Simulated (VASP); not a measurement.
Runs of VASP 6.6.1 on TlBr. The structure is cubic, space group Pm-3m (No. 221). Conventional cell: a = 3.970 Å, b = 3.970 Å, c = 3.970 Å, α = 90.00°, β = 90.00°, γ = 90.00°. Tl (site symmetry m-3m) is surrounded by 8 Br at 3.44 Å. Br (site symmetry m-3m) is surrounded by 8 Tl at 3.44 Å. 

```tsv
task	level	spin	cell	gap on the mesh (eV)	pressure (GPa)
single point	PBE	non-collinear, zero start, SOC	as given	-	1.3
electric field gradients	PBE	off	z stretched by +1 % at fixed volume, PAW files	1.78	1.4
electric field gradients	PBE	off	z stretched by -2 % at fixed volume, PAW files	1.70	1.4
electric field gradients	PBE	off	z stretched by -2 % at fixed volume, crystal datasets	1.70	1.4
single point	r2SCAN	off	as given	2.28	(a)
```

Alike in all rows: potentials or basis VASP PAW PBE potentials, release 64 (Tl_d, Br); k mesh 6 × 6 × 6; cutoff (eV) 520; smearing fermi-dirac 0.01 eV.

Task: Estimate the missing entries.

Result: (a) 0.5.

Caveats: spin-orbit coupling is left out, which as a rule narrows the gap of such compounds by several tenths of an eV (some runs); the PAW data sets were made with another functional, which shifts forces and pressure a little (some runs).

A k mesh can miss the band edges, and rows without SOC leave out spin-orbit coupling on Br, Tl.

Run times: 5 timed runs behind this (inputs of 2 atoms) took 22 to 83 s of wall time each (median 24 s), on one MPI rank of Intel Xeon Platinum 8488C (Sapphire Rapids). Among them: r2SCAN single point, 74 s; PBE single point with spin-orbit coupling, 83 s. Launch command of the longest: `mpirun -np 1 vasp_ncl > vasp.out`. This isn't a like-for-like benchmark. The hosts were shared with other jobs, which can slow a run.
